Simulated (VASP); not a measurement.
A run of VASP 6.6.1:

File INCAR:

```
SYSTEM = MgSiP2
PREC = Accurate ; ENCUT = 520
EDIFF = 1E-7 ; ISMEAR = 0
SIGMA = 0.1 ; LREAL = Auto
LASPH = .True. ; NELM = 100
ALGO = Fast ; ISIF = 2
LWAVE = .False. ; LCHARG = .False.
GGA = PE ; ISYM = 0
NBANDS = 46
```

The input KPOINTS:

```
Automatic mesh
0
Gamma
  2 2 2
  0.5 0.5 0.5
```

POSCAR

```
MgSiP2
1.0
    2.8605000000      2.8605000000     -5.0475000000
    2.8605000000      2.8605000000      5.0475000000
    5.7210000000     -5.7210000000      0.0000000000
Mg Si P
4 4 8
Direct
    0.5000000000      0.5000000000      0.0000000000
    0.0000000000      0.0000000000      0.5000000000
    0.0000000000      0.5000000000      0.2500000000
    0.5000000000      0.0000000000      0.7500000000
    0.0000000000      0.0000000000      0.0000000000
    0.5000000000      0.5000000000      0.5000000000
    0.0000000000      0.5000000000      0.7500000000
    0.5000000000      0.0000000000      0.2500000000
    0.1350000000      0.3850000000      0.0100000000
    0.6350000000      0.8850000000      0.5100000000
    0.6150000000      0.3650000000      0.7600000000
    0.1150000000      0.8650000000      0.2600000000
    0.6150000000      0.8650000000      0.9900000000
    0.1150000000      0.3650000000      0.4900000000
    0.6350000000      0.3850000000      0.2400000000
    0.1350000000      0.8850000000      0.7400000000
```

Potentials or basis: VASP PAW PBE potentials, release 64 (Mg, Si, P).

Launch:

```sh
$ cat potpaw_PBE.64/Mg/POTCAR potpaw_PBE.64/Si/POTCAR potpaw_PBE.64/P/POTCAR > POTCAR
$ mpirun -np 1 vasp_std > vasp.out
```

Hardware: 1 thread of Intel(R) Xeon(R) Platinum 8259CL CPU @ 2.50GHz (Skylake/Cascade Lake) (shared host).

**Question.** How long does it take, and how much memory?

**Answer.** Wall time 81 s on 1 thread of Intel(R) Xeon(R) Platinum 8259CL CPU @ 2.50GHz (Skylake/Cascade Lake), with other jobs on the host, peak memory 0.36 GiB. Counts: scf iterations 18, k points 4.
